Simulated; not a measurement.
**MgCd, settings compared**

The command:

```bash
dft run input.yaml --threads 1 --pin off --max-ram 2560MiB --backend cpu --events-out ev --progress --plain --runs-dir out
```

input.yaml:

```yaml
crystal:
  lattice:
    - [5.03558, 0.0, 0.0]
    - [0.0, 3.246752, 0.0]
    - [0.0, 0.0, 5.309136]
  atoms:
    - { symbol: Cd, position: [0.25, 0.0, 0.177] }
    - { symbol: Cd, position: [0.75, 0.0, 0.823] }
    - { symbol: Mg, position: [0.25, 0.5, 0.682] }
    - { symbol: Mg, position: [0.75, 0.5, 0.318] }
  symmetry: { tolerance: 0.0003 }
kpoints:
  mp_grid: { grid: [4, 6, 4], shift: [0, 0, 0] }
magnetization:
  spin_polarized: false
scf:
  occupations: { method: fermi_dirac }
hamiltonian:
  pseudopotentials: { kind: paw }
  xc: pbe
basis:
  ecutwfc: 420
output:
  forces: true
  stress: true
  eigenvalues: true
```

Origin of the cell: a database entry, scaled a little.

The smearing width isn't typed, so it takes its default of 0.1 eV.

Output of this run (shortened):

```
SCF iter   1: F=—  HF=-20356.956911 eV  Δρ=9.46e-4  dr2=1.24e-3
SCF iter   2: F=—  HF=-20356.957619 eV  Δρ=6.38e-4  dr2=6.05e-4
SCF iter   3: F=—  HF=-20356.957583 eV  Δρ=1.13e-4  dr2=2.15e-5
SCF iter   4: F=—  HF=-20356.957531 eV  Δρ=5.02e-5  dr2=1.52e-6
SCF iter   5: F=—  HF=-20356.957532 eV  Δρ=1.36e-5  dr2=1.52e-7
SCF iter   6: F=-20356.957532 eV  HF=-20356.957532 eV  Δρ=3.79e-6  dr2=1.77e-8
SCF 1 converged in 6 iterations: F = -20356.957532 eV  dr2 = 1.77e-8
SCF converged after 6 iterations
Free energy (F): -20356.957532 eV
Harris-Foulkes:  -20356.957532 eV  (|F-HF|=9.22e-9)
Internal energy: -20356.915771 eV  (E = F + TS)
E sigma→0 (E₀):  -20356.936651 eV
Entropy (-TS):   -0.041760 eV (-10.440 meV/atom)
Fermi energy:    10.372949 eV
--- Per-component energies (eV) ---
  E_band       = -1582.907156
  E_kinetic    = 1159.607144
  E_local      = -9711.768092  (includes V_loc(G=0)·N_el)
  E_nonlocal   = 253.682272
  E_hartree    = 4182.703190
  E_xc         = -412.200239
  E_vxc        = -519.161704  (∫ρ·V_xc dr)
  E_paw        = -8747.565561  (= ΣΔE_a)
  E_vpaw       = -1130.671575  (= ΣTr[D̂ρ^β])
  E_aug_tail   = 0.000019  (compensation charges beyond the density's cutoff)
  E_ewald      = -7081.374504
  E_smearing   = -0.041760  (= −TS)
  Σ components = -20356.957532   (vs F -20356.957532, Δ=0.00e0)
--- Forces (eV/Å), atoms counted from 1 ---
  atom   1  Cd    -0.000000     0.000000     0.065793
  atom   2  Cd     0.000000    -0.000000    -0.065793
  atom   3  Mg    -0.000000     0.000000     0.000148
  atom   4  Mg     0.000000    -0.000000    -0.000148
  max |Σ_I F_I| component: 0.00e0 eV/Å
--- Stress (GPa, compression-positive) ---
        0.104771      -0.000000       0.000000
       -0.000000      -0.196765       0.000000
        0.000000       0.000000      -0.196457
  P = ⅓ Tr σ = -0.0962 GPa (-0.962 kbar)
```

The same input was run again with these changes:

1. `magnetization` { spin_polarized: false } → { spin_polarized: true } (starts: small); typed moments: Cd1 0.2, Cd2 0.2, Mg3 0.2, Mg4 0.2
2. `hamiltonian.dispersion` default → d3bj; `crystal.symmetry` { tolerance: 0.0003 } → { detect: false }
3. `scf.n_extra_bands` default → 8
4. `basis.ecutwfc` 420 → "500 eV"; `accuracy` default → low

| run | end | SCF iterations | P (GPa) | max force component (eV/Å) | moment (μB) | ΔE(σ→0) (meV/atom) |
| --- | --- | --- | --- | --- | --- | --- |
| base | converged | 6 | -0.10 | 0.066 | – | 0 |
| 1 | converged | 13 | -0.10 | 0.066 | 0.00 | 0.00 |
| 2 | converged | 6 | -2.80 | 0.069 | – | – |
| 3 | converged | 6 | -0.10 | 0.066 | – | 0.00 |
| 4 | converged | 6 | -0.10 | 0.066 | – | -0.95 |

Energies are compared only where functional, datasets, charge and starting cell are the same.

Caveats of the base run: the k mesh is coarse if the cell is a metal.

Run 1: a starting moment was lost.

Time of the base run: 4.6 s on 1 thread of Arm Neoverse V1, with other jobs on the host, peak memory 0.36 GiB, from the program's own first density.
